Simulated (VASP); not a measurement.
WS2, 6 atoms in the cell. The cell holds a slab with vacuum, 6 atoms: a = 3.180 Å, b = 3.180 Å, c = 27.375 Å, α = 90.00°, β = 90.00°, γ = 120.00°. 

| Item | Value |
| --- | --- |
| Program | VASP 6.6.1 |
| Task | relaxation of cell and atoms |
| Functional | LDA |
| Potentials or basis | VASP PAW LDA potentials, release 64 (S, W_sv) |
| Cutoff | 600 eV |
| k mesh | 12 × 12 × 1 |
| Occupations | gaussian, width 0.03 eV |
| Spin | no spin polarisation |
| Further INCAR settings | ALGO = Normal; EDIFF = 1e-06; IBRION = 2; EDIFFG = -0.01; NSW = 90; ISIF = 3 |

Potentials or basis: VASP PAW LDA potentials, release 64 (S, W_sv).

The run is started by

```sh
$ cat potpaw_LDA.64/S/POTCAR potpaw_LDA.64/W_sv/POTCAR > POTCAR
$ mpirun -np 2 vasp_std > vasp.out
```

Hardware: 2 MPI ranks on Intel(R) Xeon(R) 6975P-C (Granite Rapids) (shared host).

Q: How long does it take, and how much memory?

A: It took 14 min on 2 MPI ranks on Intel(R) Xeon(R) 6975P-C (Granite Rapids), on a shared host, peak memory 0.44 GiB a rank. Counts: scf iterations 219, k points 19, ion steps 31.
